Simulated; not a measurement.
The system is MnAu.

```
Au Mn
1.0
     3.18872    0.00000    0.00000
     0.00000    3.18872    0.00000
     0.00000    0.00000    3.30986
Au Mn
1 1
Direct
  0.00000 0.00000 0.00000
  0.50000 0.50000 0.50000
```

The cell comes from a database or a generator and needn't be the stable form of this composition.

```yaml
Program: an electronic-structure code
Task: single point
Functional: PBE
Potentials_or_basis: all-electron LAPW, scalar-relativistic
Cutoff: 248 eV (chosen from the basis error)
Basis_error_allowed: 0.001 eV/atom
k_mesh: 8 × 8 × 8
Occupations: fermi-dirac, width 0.05 eV
Spin: collinear spin, ferromagnetic start
Starting_moments: "[0.0, 4.0] μB"
```

On this cell: pressure -1.5 GPa; largest force under 0.003 eV/Å; net moment 4.11 μB per cell; site moments Au +0.06; Mn +4.00 μB; band gap on the k mesh none (metal or under the smearing width).

The same run follows on a disturbed copy (atoms moved at random, drawn with an rms of 0.05 Å):

```xyz
2
Lattice="3.1887 0.0000 0.0000 0.0000 3.1887 0.0000 0.0000 0.0000 3.3099" Properties=species:S:1:pos:R:3 pbc="T T T"
Au   -0.0587   -0.0205    0.0332
Mn    1.5909    1.5994    1.6663
```

**Question.** What changes?

**Answer.** The energy (extrapolated to zero smearing) moves by +3.9 meV/atom; pressure -1.3 GPa; largest force 0.242 eV/Å; net moment 4.11 μB per cell; site moments Au +0.06; Mn +3.99 μB; band gap on the k mesh none (metal or under the smearing width).

Forces on the atoms (eV/Å):
```
Au   0.204  0.095 -0.088
Mn  -0.204 -0.095  0.088
```

Stress tensor (GPa, compression positive):
```
-1.11  0.10 -0.09
 0.10 -1.03 -0.04
-0.09 -0.04 -1.68
```

Timing: of two timed runs behind this (PBE single point; inputs of 2 atoms), the shorter needed 38 s of wall time and the longer 2.2 min, on 2 threads of Intel Xeon Platinum 8488C (Sapphire Rapids). Launch command: `dft run input.yaml --threads 2 --pin off --max-ram 6144MiB --backend cpu --events-out ev --progress --plain --runs-dir out`. The hosts were shared, and the program was a development build.
